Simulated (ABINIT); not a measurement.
# Ge (Fd-3m) in ABINIT: further runs

The runs below take Ge through equation of state, with PBE, PBE+D3.

Program: ABINIT 10.8.3 (patched build). These are calculated values, not measurements. Logs are shortened: lines on timing, memory, paths and dates and some standing lists are left out, and cuts for length are marked. The log counts tension as positive stress, the text compression.

**Experimental background.**

“Sub-monolayer structures of Ag overlayers on Ge(111): experimental observations and first-principles study”, 2019, arxiv:1908.00180 quotes, for a bulk crystal of Ge: bulk modulus 75.8 GPa.

The runs below are set against these values where they give the same quantity.

## Step 1: Starting point

Symmetry: Fd-3m, No. 227, cubic system. Conventional cell: a = 5.658 Å, b = 5.658 Å, c = 5.658 Å, α = 90.00°, β = 90.00°, γ = 90.00°. Ge (site symmetry -43m) is surrounded by 4 Ge at 2.45 Å.

## Step 2: Equation of state, PBE

run.abi

```
ndtset 7
getwfk -1
scalecart1 3*0.9795861087
scalecart2 3*0.9864848297
scalecart3 3*0.9932883884
scalecart4 3*1.0000000000
scalecart5 3*1.0066227096
scalecart6 3*1.0131594038
scalecart7 3*1.0196128224

pp_dirpath "./"
pseudos "Ge.GGA_PBE-JTH.xml"

acell 7.5601949712 7.5601949712 7.5601949712
rprim
     0.0000000000     0.7071067812     0.7071067812
     0.7071067812     0.0000000000     0.7071067812
     0.7071067812     0.7071067812     0.0000000000
ntypat 1
znucl 32
natom 2
typat 1 1
xred
     0.7500000000     0.7500000000     0.7500000000
     0.5000000000     0.5000000000     0.5000000000

ecut 598.650497 eV
pawecutdg 44.0
pawxcdev 0

kptopt 1
ngkpt 8 8 8
nshiftk 1
shiftk 0.0 0.0 0.0

ixc 11

nband 18
occopt 3
tsmear 0.00183747

nstep 100
tolvrs 1.0e-9

iomode 3
prtwf 1
prtden 0
prteig 0
prtebands 0
```

Potentials or basis: JTH PAW PBE v2.0.

Launch:

```sh
$ abinit run.abi > log 2>&1
```

run.abo:

```text
.Version 10.8.3 of ABINIT
 DATASET    1 : space group Fd -3 m (#227); Bravais cF (face-center cubic)
================================================================================
 Values of the parameters that define the memory need for DATASET  1.
     intxc =       0    ionmov =       0      iscf =      17    lmnmax =      18
     lnmax =       6     mgfft =      32  mpssoang =       3    mqgrid =    3001
     natom =       2  nloc_mem =       2    nspden =       1   nspinor =       1
    nsppol =       1      nsym =      48    n1xccc =       1    ntypat =       1
    occopt =       3   xclevel =       2
       mpw =        1427          nfft =       32768          nkpt =          29
 PAW method is used; the additional fine FFT grid is defined by:
   mgfftf=        48    nfftf =    110592
================================================================================
================================================================================
[... 71 lines left out ...]
 DATASET    7 : space group Fd -3 m (#227); Bravais cF (face-center cubic)
================================================================================
 Values of the parameters that define the memory need for DATASET  7.
     intxc =       0    ionmov =       0      iscf =      17    lmnmax =      18
     lnmax =       6     mgfft =      36  mpssoang =       3    mqgrid =    3001
     natom =       2  nloc_mem =       2    nspden =       1   nspinor =       1
    nsppol =       1      nsym =      48    n1xccc =       1    ntypat =       1
    occopt =       3   xclevel =       2
       mpw =        1612          nfft =       46656          nkpt =          29
 PAW method is used; the additional fine FFT grid is defined by:
   mgfftf=        48    nfftf =    110592
================================================================================
================================================================================

--------------------------------------------------------------------------------
------------- Echo of variables that govern the present computation ------------
--------------------------------------------------------------------------------
 -outvars: echo values of preprocessed input variables --------
            acell      7.5601949712E+00  7.5601949712E+00  7.5601949712E+00 Bohr
              amu      7.26100000E+01
             ecut      2.20000000E+01 Hartree
           getwfk          -1
              ixc          11
           jdtset        1    2    3    4    5    6    7
         kptrlatt        8    0    0      0    8    0      0    0    8
          kptrlen1     5.92468958E+01
          kptrlen2     5.96641412E+01
          kptrlen3     6.00756310E+01
          kptrlen4     6.04815598E+01
          kptrlen5     6.08821116E+01
          kptrlen6     6.12774610E+01
          kptrlen7     6.16677739E+01
            natom           2
            nband          18
           ndtset           7
            ngfft1         32      32      32
            ngfft2         32      32      32
            ngfft3         32      32      32
            ngfft4         32      32      32
            ngfft5         36      36      36
            ngfft6         36      36      36
            ngfft7         36      36      36
          ngfftdg          48      48      48
             nkpt          29
            nstep         100
             nsym          48
           ntypat           1
           occopt           3
        pawecutdg      4.40000000E+01 Hartree
         pawxcdev           0
           prtden           0
        prtebands           0
           prteig           0
            rprim1     0.0000000000E+00  6.9267198023E-01  6.9267198023E-01
                       6.9267198023E-01  0.0000000000E+00  6.9267198023E-01
                       6.9267198023E-01  6.9267198023E-01  0.0000000000E+00
            rprim2     0.0000000000E+00  6.9755011263E-01  6.9755011263E-01
                       6.9755011263E-01  0.0000000000E+00  6.9755011263E-01
                       6.9755011263E-01  6.9755011263E-01  0.0000000000E+00
            rprim3     0.0000000000E+00  7.0236095512E-01  7.0236095512E-01
                       7.0236095512E-01  0.0000000000E+00  7.0236095512E-01
                       7.0236095512E-01  7.0236095512E-01  0.0000000000E+00
            rprim4     0.0000000000E+00  7.0710678120E-01  7.0710678120E-01
                       7.0710678120E-01  0.0000000000E+00  7.0710678120E-01
                       7.0710678120E-01  7.0710678120E-01  0.0000000000E+00
            rprim5     0.0000000000E+00  7.1178974407E-01  7.1178974407E-01
                       7.1178974407E-01  0.0000000000E+00  7.1178974407E-01
                       7.1178974407E-01  7.1178974407E-01  0.0000000000E+00
            rprim6     0.0000000000E+00  7.1641188486E-01  7.1641188486E-01
                       7.1641188486E-01  0.0000000000E+00  7.1641188486E-01
                       7.1641188486E-01  7.1641188486E-01  0.0000000000E+00
            rprim7     0.0000000000E+00  7.2097514092E-01  7.2097514092E-01
                       7.2097514092E-01  0.0000000000E+00  7.2097514092E-01
                       7.2097514092E-01  7.2097514092E-01  0.0000000000E+00
          spgroup         227
           tolvrs      1.00000000E-09
           tsmear      1.83747000E-03 Hartree
            typat      1  1
           useylm           1
           xangst1     4.1567414054E+00  4.1567414054E+00  4.1567414054E+00
                       2.7711609369E+00  2.7711609369E+00  2.7711609369E+00
           xangst2     4.1860151966E+00  4.1860151966E+00  4.1860151966E+00
                       2.7906767978E+00  2.7906767978E+00  2.7906767978E+00
           xangst3     4.2148851795E+00  4.2148851795E+00  4.2148851795E+00
                       2.8099234530E+00  2.8099234530E+00  2.8099234530E+00
           xangst4     4.2433649972E+00  4.2433649972E+00  4.2433649972E+00
                       2.8289099981E+00  2.8289099981E+00  2.8289099981E+00
           xangst5     4.2714675713E+00  4.2714675713E+00  4.2714675713E+00
                       2.8476450475E+00  2.8476450475E+00  2.8476450475E+00
           xangst6     4.2992051507E+00  4.2992051507E+00  4.2992051507E+00
                       2.8661367671E+00  2.8661367671E+00  2.8661367671E+00
           xangst7     4.3265893613E+00  4.3265893613E+00  4.3265893613E+00
                       2.8843929075E+00  2.8843929075E+00  2.8843929075E+00
            xcart1     7.8551028325E+00  7.8551028325E+00  7.8551028325E+00
                       5.2367352216E+00  5.2367352216E+00  5.2367352216E+00
            xcart2     7.9104222805E+00  7.9104222805E+00  7.9104222805E+00
                       5.2736148537E+00  5.2736148537E+00  5.2736148537E+00
            xcart3     7.9649786414E+00  7.9649786414E+00  7.9649786414E+00
                       5.3099857609E+00  5.3099857609E+00  5.3099857609E+00
            xcart4     8.0187976970E+00  8.0187976970E+00  8.0187976970E+00
                       5.3458651313E+00  5.3458651313E+00  5.3458651313E+00
            xcart5     8.0719038655E+00  8.0719038655E+00  8.0719038655E+00
                       5.3812692437E+00  5.3812692437E+00  5.3812692437E+00
            xcart6     8.1243202939E+00  8.1243202939E+00  8.1243202939E+00
                       5.4162135293E+00  5.4162135293E+00  5.4162135293E+00
            xcart7     8.1760689521E+00  8.1760689521E+00  8.1760689521E+00
                       5.4507126347E+00  5.4507126347E+00  5.4507126347E+00
             xred      7.5000000000E-01  7.5000000000E-01  7.5000000000E-01
                       5.0000000000E-01  5.0000000000E-01  5.0000000000E-01
            znucl       32.00000

================================================================================

 chkinp: Checking input parameters for consistency, jdtset=   1.

 chkinp: Checking input parameters for consistency, jdtset=   2.
[... 40 lines left out ...]
 getcut: wavevector=  0.0000  0.0000  0.0000  ngfft=  48  48  48
         ecut(hartree)=     44.000   => boxcut(ratio)=   2.17057

--- Pseudopotential description ------------------------------------------------
- pspini: atom type   1  psp file is ./Ge.GGA_PBE-JTH.xml
 Pseudopotential format is: paw10
 basis_size (lnmax)=  6 (lmn_size= 18), orbitals=   0   0   1   1   2   2
 Spheres core radius: rc_sph= 2.30476891
 Shapefunction is SIN type: shapef(r)=[sin(pi*r/rshp)/(pi*r/rshp)]**2
 Radius for shape functions =  1.99988291
 Compensation charge density is not taken into account in XC energy/potential

   1.13473484E+03                                ecore*ucvol(ha*bohr**3)
--------------------------------------------------------------------------------

[... 742 lines left out ...]
 getcut: wavevector=  0.0000  0.0000  0.0000  ngfft=  36  36  36
         ecut(hartree)=     22.000   => boxcut(ratio)=   2.24040

 getcut : COMMENT -
  Note that boxcut > 2.2 ; recall that boxcut=Gcut(box)/Gcut(sphere) = 2
  is sufficient for exact treatment of convolution.
  Such a large boxcut is a waste : you could raise ecut
  e.g. ecut=   27.606752 Hartrees makes boxcut=2

 Fine grid specifications (used for densities):

 getcut: wavevector=  0.0000  0.0000  0.0000  ngfft=  48  48  48
         ecut(hartree)=     44.000   => boxcut(ratio)=   2.11227
--------------------------------------------------------------------------------
[... 182 lines left out ...]
 getcut: wavevector=  0.0000  0.0000  0.0000  ngfft=  36  36  36
         ecut(hartree)=     22.000   => boxcut(ratio)=   2.22595

 getcut : COMMENT -
  Note that boxcut > 2.2 ; recall that boxcut=Gcut(box)/Gcut(sphere) = 2
  is sufficient for exact treatment of convolution.
  Such a large boxcut is a waste : you could raise ecut
  e.g. ecut=   27.251676 Hartrees makes boxcut=2

 Fine grid specifications (used for densities):

 getcut: wavevector=  0.0000  0.0000  0.0000  ngfft=  48  48  48
         ecut(hartree)=     44.000   => boxcut(ratio)=   2.09865
--------------------------------------------------------------------------------
[... 179 lines left out ...]
 getcut: wavevector=  0.0000  0.0000  0.0000  ngfft=  36  36  36
         ecut(hartree)=     22.000   => boxcut(ratio)=   2.21186

 getcut : COMMENT -
  Note that boxcut > 2.2 ; recall that boxcut=Gcut(box)/Gcut(sphere) = 2
  is sufficient for exact treatment of convolution.
  Such a large boxcut is a waste : you could raise ecut
  e.g. ecut=   26.907800 Hartrees makes boxcut=2

 Fine grid specifications (used for densities):

 getcut: wavevector=  0.0000  0.0000  0.0000  ngfft=  48  48  48
         ecut(hartree)=     44.000   => boxcut(ratio)=   2.08536
--------------------------------------------------------------------------------
[... 148 lines left out ...]
-Cartesian components of stress tensor (GPa)         [Pressure= -6.7264E-01 GPa]
- sigma(1 1)=  6.72637784E-01  sigma(3 2)=  0.00000000E+00
- sigma(2 2)=  6.72637784E-01  sigma(3 1)=  0.00000000E+00
- sigma(3 3)=  6.72637784E-01  sigma(2 1)=  0.00000000E+00

== END DATASET(S) ==============================================================
================================================================================

 -outvars: echo values of variables after computation  --------
            acell      7.5601949712E+00  7.5601949712E+00  7.5601949712E+00 Bohr
           etotal1    -1.9115409687E+02
           etotal2    -1.9115578407E+02
           etotal3    -1.9115708923E+02
           etotal4    -1.9115803533E+02
           etotal5    -1.9115867330E+02
           etotal6    -1.9115903269E+02
           etotal7    -1.9115913654E+02
            fcart1    -8.0341242838E-31 -2.0085310709E-31  1.8076779638E-30
                       8.0341242838E-31  2.0085310709E-31 -1.8076779638E-30
            fcart2    -6.2327654363E-31 -1.7451743222E-31  9.2244928457E-31
                       6.2327654363E-31  1.7451743222E-31 -9.2244928457E-31
            fcart3     7.9232946200E-31 -7.9232946200E-31  7.9232946200E-31
                      -7.9232946200E-31  7.9232946200E-31 -7.9232946200E-31
            fcart4    -0.0000000000E+00 -0.0000000000E+00 -0.0000000000E+00
                      -0.0000000000E+00 -0.0000000000E+00 -0.0000000000E+00
            fcart5    -1.4659383679E-31 -2.9318767358E-31  4.3978151037E-31
                       1.4659383679E-31  2.9318767358E-31 -4.3978151037E-31
[... 38 lines left out ...]
                       0.0000000000E+00  0.0000000000E+00  0.0000000000E+00
           xangst1     4.1567414054E+00  4.1567414054E+00  4.1567414054E+00
                       2.7711609369E+00  2.7711609369E+00  2.7711609369E+00
           xangst2     4.1860151966E+00  4.1860151966E+00  4.1860151966E+00
                       2.7906767978E+00  2.7906767978E+00  2.7906767978E+00
           xangst3     4.2148851795E+00  4.2148851795E+00  4.2148851795E+00
                       2.8099234530E+00  2.8099234530E+00  2.8099234530E+00
           xangst4     4.2433649972E+00  4.2433649972E+00  4.2433649972E+00
                       2.8289099981E+00  2.8289099981E+00  2.8289099981E+00
           xangst5     4.2714675713E+00  4.2714675713E+00  4.2714675713E+00
                       2.8476450475E+00  2.8476450475E+00  2.8476450475E+00
           xangst6     4.2992051507E+00  4.2992051507E+00  4.2992051507E+00
                       2.8661367671E+00  2.8661367671E+00  2.8661367671E+00
           xangst7     4.3265893613E+00  4.3265893613E+00  4.3265893613E+00
                       2.8843929075E+00  2.8843929075E+00  2.8843929075E+00
             xred      7.5000000000E-01  7.5000000000E-01  7.5000000000E-01
                       5.0000000000E-01  5.0000000000E-01  5.0000000000E-01
 Calculation completed.
```

Run time: 3.4 min. Hardware: 1 thread of Arm Neoverse V1, shared host; peak memory 0.17 GiB.

Results:

```
Equilibrium volume : 23.97 Å³/atom (rough: see the caveat)
Bulk modulus       : 58 GPa (rough)
```

Energy against volume, from the lowest point:
| volume (Å³/atom) | energy (meV/atom) |
| --- | --- |
| 21.281 | 68.57 |
| 21.733 | 45.61 |
| 22.186 | 27.86 |
| 22.639 | 14.98 |
| 23.092 | 6.30 |
| 23.545 | 1.41 |
| 23.997 | 0.00 |

Caveat: pressures at fixed basis lie under the slope of the energies; the minimum lies near or beyond the end of the volumes run; the atomic spheres overlap.

## Step 3: Equation of state, PBE+D3

Changes to run.abi since step 2:

```diff
@@ -36,2 +36,3 @@
 ixc 11
+vdw_xc 6
```

Potentials or basis: JTH PAW PBE v2.0.

Launch:

```sh
$ abinit run.abi > log 2>&1
```

Wall time 3.5 min (1 thread of Arm Neoverse V1, shared host); peak memory 0.17 GiB.

It converged, with:

| Property | Result |
| --- | --- |
| Equilibrium volume | 23.67 Å³/atom |
| Bulk modulus | 59 GPa |
| Pressure derivative of the bulk modulus | 4.9 |

Energy against volume, from the lowest point:
```
volume (Å³/atom)  energy (meV/atom)
          21.281              54.73
          21.733              34.48
          22.186              19.32
          22.639               8.94
          23.092               2.63
          23.545               0.00
          23.997               0.72
```

Caveat: pressures at fixed basis lie under the slope of the energies; the atomic spheres overlap.

## Step 4: Against experiment

Step 3. A measured bulk modulus of Ge is 75.8 GPa (quoted in “Sub-monolayer structures of Ag overlayers on Ge(111): experimental observations and first-principles study”, 2019, arxiv:1908.00180); the calculated 59 GPa misses it by -21.9 %. The fit is for a static lattice scaled at fixed shape and fixed fractional positions. The cell as given is a measured one (22.64 Å³/atom); PBE+D3 puts the equilibrium volume +4.5 % from it, thermal expansion not counted.
